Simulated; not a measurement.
**Band structure of KCuSe**

```xyz
6
Lattice="4.1800 0.0000 0.0000 -2.0900 3.6200 0.0000 0.0000 0.0000 9.5400" Properties=species:S:1:pos:R:3 pbc="T T T"
K     0.0000    0.0000    0.0000
K     0.0000    0.0000    4.7700
Cu    0.0000    2.4133    7.1550
Cu    2.0900    1.2067    2.3850
Se    0.0000    2.4133    2.3850
Se    2.0900    1.2067    7.1550
```

Atom numbers follow the list: K1, K2, Cu3, Cu4, Se5, Se6.

Conventional cell: a = 4.180 Å, b = 4.180 Å, c = 9.540 Å, α = 90.00°, β = 90.00°, γ = 120.00°. Around K (atom 1) lie 6 Cu at 3.39 Å and 6 Se at 3.39 Å. Cu (atom 3) has 3 Se at 2.41 Å as nearest neighbours. Around Se (atom 5) lie 3 Cu at 2.41 Å.

The cell is COD entry 7221372, as deposited and not checked against the literature; nothing was relaxed.

Method: DFT, PBE, all-electron LAPW, scalar-relativistic.

Numerical set-up: a Γ-centred 8×8×3 k mesh, Fermi–Dirac smearing of 0.03 eV, basis error target 1 meV/atom, no spin polarisation.

Points in fractions of the reciprocal vectors of this cell: Γ (0, 0, 0), M (0.5, 0, 0), K (0.333, 0.333, 0), A (0, 0, 0.5), L (0.5, 0, 0.5), H (0.333, 0.333, 0.5). The path joins them by straight lines in the order Γ–M–K–Γ–A–L–H–A–L; legs that retrace an earlier one aren't tabulated. Energies are in eV from the top of the valence band.

(1) Is there a gap, and where are the band edges?

(2) List the levels between -8 and 5.5 eV at the symmetry points.

Answers

(1) 0.25 eV, direct at Γ (so small a gap may close at points that the mesh and path miss).

(2) 
Γ: -4.08 (×2), -4.02 (×2), -3.94, -2.68, -2.57, -2.39 (×2), -2.35 (×2), -2.33, -0.11 (×2), 0.00 (×2), 0.25, 1.14, 2.66, 3.75, 4.27 (×2), 5.34 (×2), 5.47 (×2)
M: -5.45, -5.16, -3.59, -3.54, -3.51, -3.34, -2.43, -2.42, -2.39, -2.38, -2.33, -2.31, -1.70, -1.60, -1.42, -1.37, 1.51, 1.95, 2.60, 3.07, 4.09, 5.24
K: -5.07 (×2), -4.17, -3.83, -3.41 (×2), -2.58, -2.50, -2.49, -2.41, -2.34 (×2), -2.11 (×2), -1.23 (×2), 2.12 (×2), 3.74 (×2), 5.03
A: -4.05 (×4), -3.47 (×2), -2.37 (×4), -2.35 (×2), -0.06 (×4), 0.84 (×2), 3.02 (×2), 4.69 (×4)
L: -5.31 (×2), -3.56 (×2), -3.42 (×2), -2.41 (×2), -2.40 (×2), -2.32 (×2), -1.66 (×2), -1.38 (×2), 1.84 (×2), 2.35 (×2)
H: -5.07 (×2), -4.01 (×2), -3.41 (×2), -2.55 (×2), -2.44 (×2), -2.34 (×2), -2.11 (×2), -1.21 (×2), 1.94 (×2), 4.25 (×2), 5.27 (×2)

The run behind this (6 atoms in its input) needed 25 s of wall time on 2 threads (processor not recorded). The program was a development build.
